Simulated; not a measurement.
**TaRu (P4/mmm), tetragonal deformation path**

Method: DFT PBE, scalar-relativistic, plane waves, PAW. Settings: plane waves to 520 eV, k-mesh 18×18×16 (Γ-centred), Gaussian smearing 0.15 eV. Spin–orbit coupling is left out, which can shift energies with elements as heavy as these. No spin polarisation. Energies are free energies at this smearing, counted from the undisturbed cell; pressure is positive in compression.

Zero of the scan (as given, not relaxed at this level; it stands at 3.2 GPa, and it needn't be the usual structure):

```yaml
crystal:
  lattice:
    - [3.05300, 0.00000, 0.00000]
    - [0.00000, 3.05300, 0.00000]
    - [0.00000, 0.00000, 3.38900]
  atoms:
    - { symbol: Ta, position: [0.50000, 0.50000, 0.50000] }
    - { symbol: Ru, position: [0.00000, 0.00000, 0.00000] }
```

At fixed volume and fractional coordinates, lengths along (0.000, 0.000, 1.000) are scaled against those across it; ρ is that ratio over its starting value. The cell is metallic on the mesh throughout. At ρ = 0.901 the cell becomes cubic (Pm-3m), and there the slope of the energy vanishes by symmetry.

| ρ | ΔE (meV/atom) | pressure (GPa) |
| --- | --- | --- |
| 0.800 | 49.1 | 3.8 |
| 0.850 | 24.4 | 3.2 |
| 0.920 | ? | ? |
| 0.960 | 11.1 | 3.0 |
| 1.000 | 0.0 | 3.2 |
| 1.050 | 8.9 | 3.4 |
| 1.100 | 40.7 | 3.5 |
| 1.200 | ? | ? |
| 1.300 | 214.8 | 3.1 |

Problem. Give the withheld values.

Solution. ΔE (meV/atom) at ρ = 0.920: 28.4; pressure (GPa) at ρ = 0.920: 3.1; ΔE (meV/atom) at ρ = 1.200: 131.8; pressure (GPa) at ρ = 1.200: 3.4.

Cost: 9 runs of about 3 core-minutes in all, on Intel Xeon Platinum 8259CL (Skylake/Cascade Lake) (shared hosts).